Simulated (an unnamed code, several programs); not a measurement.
BaMg2Sb2 (started from an entry of an open crystallographic database), relaxed with PBE in the unnamed code (plane waves, PAW): space group P-3m1 (No. 164), trigonal; a = 4.813 Å, c = 8.190 Å in the conventional setting, 32.86 Å³ an atom. Ba has 6 Sb at 3.54 Å; Mg has 4 Sb at 2.92 Å; Sb has 4 Mg at 2.92 Å and 3 Ba at 3.54 Å. The cell was then scaled with its shape and fractional coordinates held, which makes it stiffer than a relaxed compression. Calculated for a static, non-magnetic cell.

```tsv
V (Å³/atom)	E (meV/atom)
30.889	15.45
32.861	0.00
33.846	3.24
34.832	12.40
```

(1) Pass a cubic E = c₀ + c₁u + c₂u² + c₃u³, with u = V − 33.107 Å³, through these points.

(2) Where is the minimum, and what bulk modulus follows?

(3) Predict the energy and the pressure at the withheld volume, 31.875 Å³.

Results:

(1) c₀ = 0.20, c₁ = +1.667, c₂ = 3.448, c₃ = -0.1819 (meV and Å³).

(2) dE/du = 0 at u = -0.237, so V₀ = 32.87 Å³. B = V₀ d²E/dV² = 32.87 × (2c₂ + 6c₃u) = 32.87 × 7.155 = 235 meV/Å³, and 1 meV/Å³ is 0.16022 GPa: 38 GPa. A third-order Birch-Murnaghan fit to all five points gives 32.87 Å³ and 37 GPa.

(3) With u = -1.232: E ≈ 3.72 meV and P = −dE/dV ≈ +1.23 GPa. The run gives 3.68 meV and, from its stress, +1.22 GPa.

Time and hardware: 5 of the runs behind this (PBE single point; inputs of 5 atoms) took 4.7 to 5 s of wall time each (median 4.7 s), on 2 threads of Arm Neoverse V1. Launch command: `dft run input.yaml --threads 2 --pin off --max-ram 3686MiB --backend cpu --events-out ev --progress --plain --runs-dir out`. The hosts were shared, and the unnamed code was a development build.
